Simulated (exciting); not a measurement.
A run of exciting sodium is set up as follows.

Contents of input.xml:

```xml
<input>
  <title>AgAu</title>
  <structure speciespath="./" tshift="false">
    <crystal scale="1">
      <basevect>2.754441871396 1.590277755847 8.939616031891</basevect>
      <basevect>-2.754441871396 1.590277755847 8.939616031891</basevect>
      <basevect>0.000000000000 -3.180555511882 8.939616031891</basevect>
    </crystal>
    <species speciesfile="Au.xml" rmt="2.3">
      <atom coord="0.500000000000 0.500000000000 0.500000000000"/>
    </species>
    <species speciesfile="Ag.xml" rmt="2.3">
      <atom coord="0.000000000000 0.000000000000 0.000000000000"/>
    </species>
  </structure>
  <groundstate do="fromscratch" ngridk="11 11 11" rgkmax="9" gmaxvr="14" lmaxapw="10" lmaxmat="10" lmaxvr="8" xctype="GGA_PBE_SOL" stype="Fermi Dirac" swidth="0.00183747" nempty="18" ValenceRelativity="iora*" epsengy="1e-05" epspot="1e-05" maxscl="60" tforce="true" outputlevel="normal"/>
</input>
```

Potentials or basis: all-electron LAPW+lo, shipped species files, valence relativity iora*.

Launch:

```sh
$ OMP_NUM_THREADS=1 exciting_smp
```

Problem. What does it give for the band gap on the k mesh?

Solution. None (metal or under the smearing width).

 The run has no spin-orbit coupling, so splittings on Au are missing.

Cost: the PBEsol single point behind this (2 atoms in its input) took 7.5 min of wall time on one thread of AMD EPYC 7R43 (Zen 3). The host was shared, so the time is rough.
